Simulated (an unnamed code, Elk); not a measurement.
## Mg K-edge absorption of Mg

```xyz
2
Lattice="3.2093 0.0000 0.0000 -1.6046 2.7793 0.0000 0.0000 0.0000 5.2103" Properties=species:S:1:pos:R:3 pbc="T T T"
Mg    0.0000    1.8529    1.3026
Mg    1.6046    0.9264    3.9077
```

Atoms are numbered in the order listed.

The cell is COD entry 9008506, as deposited and not checked against the literature; nothing was relaxed.

The calculation used DFT, PBE, all-electron APW+lo, Dirac cores, scalar-relativistic bands (Elk 11.2.3 with local patches).

Settings: a Γ-centred 12×12×7 k mesh, Fermi–Dirac smearing of 0.272 eV, R·Kmax = 8 on the mean sphere radius, lmax = 10, no spin polarisation; Elk's stock basis has no local orbital for empty d or f shells, so empty levels can lie too high; the unnamed code's LAPW agrees with Elk's plain run of this crystal in finding no gap (where the two part, Elk's levels and gaps are left out).

The Mg 1s shell is put among the bands by a local orbital, and Im ε is summed over dipole transitions between independent particles: no core hole and no many-body shifts, Lorentzian width 0.27 eV, then smoothed by a Gaussian of σ = 0.45 eV. The mean is that of the xx, yy and zz components. Energies count from the threshold (the core level to the lowest empty state), 1256 eV on the Kohn–Sham scale; measured edges lie higher. Heights depend on the basis, and the smearing of the occupations adds weight just under the threshold. Peak positions grow less certain, by 1 to 2 eV, past some 12 eV over an onset, and fine ripples come from the finite k mesh.

Intensity scaled to 100 at the maximum of the mean:

```json
{"E − threshold (eV)": "-1.5", "mean": "4", "E ∥ x": "4", "E ∥ y": "4", "E ∥ z": "4"}
{"E − threshold (eV)": "-0.8", "mean": "8", "E ∥ x": "8", "E ∥ y": "8", "E ∥ z": "8"}
{"E − threshold (eV)": "-0.2", "mean": "17", "E ∥ x": "17", "E ∥ y": "17", "E ∥ z": "17"}
{"E − threshold (eV)": "0.4", "mean": "30", "E ∥ x": "29", "E ∥ y": "29", "E ∥ z": "31"}
{"E − threshold (eV)": "1.1", "mean": "40", "E ∥ x": "39", "E ∥ y": "39", "E ∥ z": "41"}
{"E − threshold (eV)": "1.7", "mean": "44", "E ∥ x": "43", "E ∥ y": "43", "E ∥ z": "45"}
{"E − threshold (eV)": "2.4", "mean": "48", "E ∥ x": "46", "E ∥ y": "46", "E ∥ z": "50"}
{"E − threshold (eV)": "3.0", "mean": "52", "E ∥ x": "51", "E ∥ y": "51", "E ∥ z": "53"}
{"E − threshold (eV)": "3.6", "mean": "55", "E ∥ x": "55", "E ∥ y": "55", "E ∥ z": "55"}
{"E − threshold (eV)": "4.3", "mean": "56", "E ∥ x": "55", "E ∥ y": "55", "E ∥ z": "58"}
{"E − threshold (eV)": "4.9", "mean": "56", "E ∥ x": "55", "E ∥ y": "55", "E ∥ z": "56"}
{"E − threshold (eV)": "5.5", "mean": "57", "E ∥ x": "59", "E ∥ y": "59", "E ∥ z": "55"}
{"E − threshold (eV)": "6.2", "mean": "63", "E ∥ x": "64", "E ∥ y": "64", "E ∥ z": "59"}
{"E − threshold (eV)": "6.8", "mean": "68", "E ∥ x": "71", "E ∥ y": "71", "E ∥ z": "62"}
{"E − threshold (eV)": "7.4", "mean": "71", "E ∥ x": "76", "E ∥ y": "76", "E ∥ z": "63"}
{"E − threshold (eV)": "8.1", "mean": "75", "E ∥ x": "78", "E ∥ y": "78", "E ∥ z": "69"}
{"E − threshold (eV)": "8.7", "mean": "78", "E ∥ x": "77", "E ∥ y": "77", "E ∥ z": "78"}
{"E − threshold (eV)": "9.3", "mean": "80", "E ∥ x": "77", "E ∥ y": "77", "E ∥ z": "86"}
{"E − threshold (eV)": "10.0", "mean": "88", "E ∥ x": "82", "E ∥ y": "82", "E ∥ z": "100"}
{"E − threshold (eV)": "10.6", "mean": "86", "E ∥ x": "81", "E ∥ y": "81", "E ∥ z": "95"}
{"E − threshold (eV)": "11.2", "mean": "78", "E ∥ x": "75", "E ∥ y": "75", "E ∥ z": "83"}
{"E − threshold (eV)": "11.9", "mean": "82", "E ∥ x": "82", "E ∥ y": "82", "E ∥ z": "84"}
{"E − threshold (eV)": "12.5", "mean": "90", "E ∥ x": "91", "E ∥ y": "91", "E ∥ z": "86"}
{"E − threshold (eV)": "13.1", "mean": "93", "E ∥ x": "96", "E ∥ y": "96", "E ∥ z": "86"}
{"E − threshold (eV)": "13.8", "mean": "98", "E ∥ x": "101", "E ∥ y": "101", "E ∥ z": "91"}
{"E − threshold (eV)": "14.4", "mean": "100", "E ∥ x": "101", "E ∥ y": "101", "E ∥ z": "98"}
{"E − threshold (eV)": "15.0", "mean": "99", "E ∥ x": "98", "E ∥ y": "98", "E ∥ z": "100"}
{"E − threshold (eV)": "15.7", "mean": "96", "E ∥ x": "96", "E ∥ y": "96", "E ∥ z": "94"}
{"E − threshold (eV)": "16.3", "mean": "92", "E ∥ x": "92", "E ∥ y": "92", "E ∥ z": "93"}
{"E − threshold (eV)": "17.0", "mean": "89", "E ∥ x": "89", "E ∥ y": "89", "E ∥ z": "90"}
{"E − threshold (eV)": "17.6", "mean": "89", "E ∥ x": "90", "E ∥ y": "90", "E ∥ z": "86"}
```

List the distinct peaks of the mean spectrum (prominence of 5 units or more within this range), on the full energy grid.

10.1 eV (89), 14.6 eV (100).

Wall time with 2 atoms in the input: unnamed code, 11 s, on one thread of Intel Xeon 6975P-C (Granite Rapids), where recorded. Time covers all that its run computed. Some hosts were shared, and the unnamed code was a development build.
